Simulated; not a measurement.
Wanted: the native input for a run.

```yaml
Task: single point
Functional: PBE
Potentials_or_basis: built-in PAW
Cutoff: 600 eV
Density_cutoff: 2400 eV
k_mesh: 9 × 9 × 9
Occupations: fermi-dirac, width 0.05 eV
Spin: collinear spin, ferromagnetic start
Starting_moments: "[7.0, 0.0, 0.0, 0.0, 1.0] μB"
```

EuNiGe3:

```
CELL_PARAMETERS angstrom
-2.16576 2.16576 4.90648
2.16576 -2.16576 4.90648
2.16576 2.16576 -4.90648
ATOMIC_POSITIONS crystal
Eu 0.00163 0.00163 0.00000
Ge 0.58318 0.58318 0.00000
Ge 0.74737 0.24737 0.50000
Ge 0.24737 0.74737 0.50000
Ni 0.34594 0.34594 0.00000
```

The cell is a database's computed one.

The input as run:

input.yaml

```yaml
crystal:
  lattice:
    - [-2.16576158, 2.16576158, 4.90647987]
    - [2.16576158, -2.16576158, 4.90647987]
    - [2.16576158, 2.16576158, -4.90647987]
  atoms:
    - { symbol: Eu, position: [0.00163299, 0.00163299, 0.0], spin: 7.0 }
    - { symbol: Ge, position: [0.58318451, 0.58318451, 0.0] }
    - { symbol: Ge, position: [0.74737291, 0.24737291, 0.5] }
    - { symbol: Ge, position: [0.24737291, 0.74737291, 0.5] }
    - { symbol: Ni, position: [0.34593768, 0.34593768, 0.0], spin: 1.0 }
hamiltonian:
  xc: pbe
  pseudopotentials: { kind: paw }
magnetization:
  spin_polarized: true
kpoints:
  mp_grid: { grid: [9, 9, 9] }
scf:
  occupations: { method: fermi_dirac, width: 0.05 }
basis:
  ecutwfc: "600 eV"
output:
  forces: true
  stress: true
  eigenvalues: true
  write_density: true
  write_potential: true
  elf: true
  volumetric_format: npy
```

Potentials or basis: built-in PAW.

Launch:

```sh
$ dft run input.yaml --threads 2 --pin off --max-ram 5120MiB --backend cpu --events-out ev --progress --plain --runs-dir out
```

It gave:

The pressure is 1.8 GPa, the largest force is 0.114 eV/Å and the band gap on the k mesh is none (metal or under the smearing width). The net moment is 6.75 μB per cell, the absolute moment is 6.97 μB per cell and the site moments are Eu +6.68; Ge -0.01; Ni -0.02 μB.

Caveat: spin-orbit coupling is left out, which moves the levels of the heavy elements; without U or exact exchange the f levels are misplaced, which can close gaps and shift moments and volumes.

It took 2 min on 2 threads of Arm Neoverse V2, on a shared host, peak memory 1.1 GiB.
